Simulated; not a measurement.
Crystal: MgTe.

```
Te Mg
1.0
     0.00000    2.97240    2.97240
     2.97240    0.00000    2.97240
     2.97240    2.97240    0.00000
Te Mg
1 1
Cartesian
  2.9724 2.9724 2.9724
  0.0000 0.0000 0.0000
```

The cell comes from a database or a generator and needn't be the stable form of this composition.

- Program: an electronic-structure code
- Task: relaxation of cell and atoms
- Functional: revPBE
- Dispersion: D3(BJ)
- Potentials or basis: built-in PAW
- Cutoff: 420 eV (not typed: the program's choice for these potentials)
- k mesh: 8 × 8 × 8
- Occupations: fermi-dirac, width 0.05 eV
- Spin: no spin polarisation

At the start: volume 26.26 Å³/atom.

**Question.** Where does the relaxation end?

**Answer.** It ends after 5 steps and the volume is 24.81 Å³/atom (-5.5 %); space group Fm-3m (No. 225, to 0.05 Å).

The path:
```tsv
step	energy change (eV)	largest force (eV/Å)	volume (Å³)
1	0.0000	0.0000	52.52
2	-0.0234	0.0000	48.62
3	-0.0267	0.0000	49.70
4	-0.0268	0.0000	49.61
5	-0.0265	0.0000	49.61
```

Final structure:
```
Te Mg
1.0
     0.00000    2.91641    2.91641
     2.91641    0.00000    2.91641
     2.91641    2.91641    0.00000
Te Mg
1 1
Cartesian
  2.9164 2.9164 2.9164
  0.0000 0.0000 0.0000
```

Caveat: the plane-wave basis is chosen anew once the cell has moved, so the energies of steps on either side of that aren't comparable; the PAW data sets come from PBE, with cores solved anew for the run's functional, which leaves a small shift of forces and pressure.

Run time: the revPBE+D3(BJ) cell relaxation behind this (2 atoms in its input) took 2.8 s (wall time) on 2 threads of Intel Xeon 6975P-C (Granite Rapids), with a peak memory of 0.39 GiB. Command: `dft run input.yaml --threads 2 --pin off --max-ram 5632MiB --backend cpu --events-out ev --progress --plain --runs-dir out`. The host was shared with other jobs. The program was a development build.
